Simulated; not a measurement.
# Run, NiTe

input.yaml

```yaml
crystal:
  lattice:
    - [1.975147, 3.42105, 0.0]
    - [-1.975147, 3.42105, 0.0]
    - [0.0, 0.0, 5.332497]
  atoms:
    - { symbol: Ni, position: [0.0, 0.0, 0.0] }
    - { symbol: Ni, position: [0.0, 0.0, 0.5] }
    - { symbol: Te, position: [0.3333, 0.3334, 0.25] }
    - { symbol: Te, position: [0.6666, 0.6667, 0.75] }
  symmetry: { tolerance: 0.0003 }
kpoints:
  mp_grid: { grid: [10, 10, 7], shift: [0, 0, 0] }
  band_path:
    path:
      - [0.0, 0.0, 0.0]
      - [0.49999991, -3.6e-07, 0.0]
      - [0.6666663, 0.33333279, 0.0]
      - [0.0, 0.0, 0.0]
      - [0.0, 0.0, 0.5]
      - [0.49999991, -3.6e-07, 0.5]
      - [0.6666663, 0.33333279, 0.5]
      - [0.0, 0.0, 0.5]
      - [0.49999991, -3.6e-07, 0.5]
      - [0.49999991, -3.6e-07, 0.0]
      - [0.6666663, 0.33333279, 0.5]
    npoints: 6
magnetization:
  spin_polarized: false
scf:
  occupations: { method: fermi_dirac }
  lower_state_search: "off"
  max_iter: 200
hamiltonian:
  pseudopotentials: { kind: paw }
  xc: pbesol
basis:
  ecutwfc: 420
  fft_grid_basis: typed
output:
  forces: true
  stress: true
  eigenvalues: true
  bader: true
  populations: true
  elf: true
  write_potential: true
  volumetric_format: npy
  dos:
    e_range: [-12, 8]
    de: 0.05
    projected: { site_lists: { Ni: [Ni], Te: [Te] } }
checkpoint:
  read: saved_state
```

The run starts from an earlier solution of this cell. 

Excerpt of what it printed:

```
Warning: the atoms were moved onto the symmetric positions of the space group found under crystal.symmetry.tolerance 3.0e-4 (fractional; no operation is sought that the atoms, as they stand in a round, miss by more than twice it, and no atom is moved by as much as it), and the run uses the moved positions.
Pseudopotentials: kind: paw
Pseudopotential: Ni, paw, valence charge 18, recommended cutoff 420 eV (normal), Ni.paw
Pseudopotential: Te, paw, valence charge 16, recommended cutoff 420 eV (normal), Te.paw
Functional definition: PBEsol
  exchange = pbesol_x
  correlation = pbesol_c
Crystal: 4 atoms, lattice volume = 72.064 Å³
Basis set: ecut = 420 eV, 1421 PW (Γ), exchange–correlation on 54×54×72 points (8 copies of the dense FFT grid, shifted against one another)
Bands: 41, of which v1, the nominal top of the filled ones, is band 34 counted from 1 (33 counted from 0)
Symmetry: 24 space group operations
Space group: P63/mmc (ITA 194), of the structure as read, at distance tolerance 1.2e-3 Å
k-points: 56 of 700
Initial density: read from a saved state, or passed on in memory by an earlier SCF of this step, an earlier step, the calling program or the single point that the run made first
Functional: x = pbesol(κ = 0.804, μ = 0.1235), c = pbesol(β = 0.046)
SCF iter   1: F=—  Δρ=2.53e-3  dr2=1.40e-3
SCF iter   2: F=—  Δρ=1.10e-3  dr2=3.57e-4
SCF iter   3: F=—  Δρ=2.28e-4  dr2=3.96e-5
SCF iter   4: F=—  Δρ=5.75e-5  dr2=3.99e-6
SCF iter   5: F=—  Δρ=1.69e-5  dr2=2.74e-7
SCF iter   6: F=-25413.8805 eV  Δρ=7.98e-6  dr2=3.45e-8
Free energy (F): -25413.8805 eV
Harris-Foulkes:  -25413.8805 eV  (|F-HF|=4.24e-9)
Internal energy: -25413.7957 eV  (E = F + TS)
E sigma→0 (E₀):  -25413.8381 eV
Entropy (-TS):   -0.0848 eV (-21.206 meV/atom)
Fermi energy:    14.9963 eV
--- Per-component energies (eV) ---
  E_band       = -1031.4637
  E_kinetic    = 935.6091
  E_local      = -10258.5697  (includes V_loc(G=0)·N_el)
  E_nonlocal   = 671.7494
  E_hartree    = 4940.2092
  E_xc         = -416.8886
  E_vxc        = -428.6893  (∫ρ·V_xc dr)
  E_paw        = -12372.8984  (= ΣΔE_a)
  E_vpaw       = -1831.9835  (= ΣTr[D̂ρ^β])
  E_aug_tail   = 0.0007  (compensation charges beyond the density's cutoff)
  E_ewald      = -8914.1516
  E_core_change = 1.1442  (= ΣΔE_core)
  E_smearing   = -0.0848  (= −TS)
--- Stress (GPa, compression-positive) ---
       -0.7076       0.0000       0.0000
        0.0000      -0.7076       0.0000
        0.0000       0.0000      -3.8335
  P = ⅓ Tr σ = -1.7495 GPa (-17.495 kbar)
--- Löwdin populations: 4 sites ---
  site symbol       q [e]
     0     Ni     17.6467
     1     Ni     17.6467
     2     Te     16.0716
     3     Te     16.0716
  spilling = 0.0083 (of n_electrons = 68.0000)
--- Bader charges: 4 sites ---
  site symbol  charge [e]  shift [e]
     0     Ni     -0.0066     0.0050
     1     Ni     -0.0066     0.0050
     2     Te      0.0066     0.0050
     3     Te      0.0066     0.0050
```

Origin: a database entry at a rescaled volume. Caveats: no spin polarisation, so a magnetic state may lie lower.

Run time: the run behind this (4 atoms in its input) took 27 s on one thread (processor not recorded). The program was a development build.
